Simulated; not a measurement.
# Al3BC3 — field gradients at the nuclei

The cell is a Materials Project structure (computed, not necessarily an observed phase), atoms as given.

Space group P6_3cm (No. 185); a = 5.8938, c = 15.8454 Å, γ = 120.00°.

| site | Wyckoff | site symmetry | x | y | z |
| --- | --- | --- | --- | --- | --- |
| Al1 | 6c | ..m | 0.0000 | 0.3198 | 0.6229 |
| Al7 | 6c | ..m | 0.3477 | 0.3477 | 0.3775 |
| Al13 | 4b | 3.. | 0.6667 | 0.3333 | 0.2378 |
| Al17 | 2a | 3.m | 0.0000 | 0.0000 | 0.7674 |
| B19 | 2a | 3.m | 0.0000 | 0.0000 | 0.9904 |
| B21 | 4b | 3.. | 0.3333 | 0.6667 | 0.0064 |
| C25 | 2a | 3.m | 0.0000 | 0.0000 | 0.9005 |
| C27 | 4b | 3.. | 0.3333 | 0.6667 | 0.0970 |
| C29 | 6c | ..m | 0.6669 | 0.6669 | 0.7501 |
| C35 | 2a | 3.m | 0.0000 | 0.0000 | 0.0811 |
| C37 | 4b | 3.. | 0.3333 | 0.6667 | 0.9159 |

One atom of each set is listed.

The numbers come from a DFT calculation (PBE, plane waves and PAW, scalar-relativistic, 420 eV cutoff, Γ-centred 6×6×2 k-points, Fermi–Dirac smearing 0.02 eV).

V_zz is the principal component of the electric field gradient with the largest magnitude, η = (V_xx − V_yy)/V_zz and C_Q = eQV_zz/h. ν_Q = 3|C_Q|/[2I(2I − 1)].

27Al: I = 5/2, Q = 146.6 mb; ¹¹B: I = 3/2, Q = 40.59 mb. Quadrupole moments are those of Pyykkö's year-2017 table.

Problem. Give the quadrupolar parameters of the distinct sites.

Solution. 

```
site  atoms                                               first shell  C_Q (MHz)     η  ν_Q (MHz)
 Al1      6                                        4 C at 2.00–2.05 Å      -5.07  0.32      0.761
 Al7      6                                        4 C at 2.02–2.08 Å       5.50  0.38      0.825
Al13      4                    4 C at 1.97–2.23 Å; also 1 C at 2.82 Å       22.2  0.00       3.34
Al17      2                    4 C at 1.98–2.11 Å; also 1 C at 2.95 Å       16.5  0.00       2.48
 B19      2  2 C at 1.42–1.44 Å, angle 180°; also 6 Al at 2.72–2.82 Å      -4.06  0.00       2.03
 B21      4  2 C at 1.43–1.44 Å, angle 180°; also 6 Al at 2.73–2.81 Å      -4.05  0.00       2.03
```

An axis of threefold or higher order runs through Al13, Al17, B19 and B21, so V_zz lies along it and η is zero.

C has no stable isotope with a ground-state quadrupole moment in the table, so these sites are left out.

The run behind this (42 atoms in its input) needed 2 min (wall time) on one thread of Arm Neoverse V1. Command: `dft run input.yaml --threads 1 --pin off --max-ram 2560MiB --backend cpu --events-out ev --progress --plain --runs-dir out`. The host was shared, and the program was a development build.
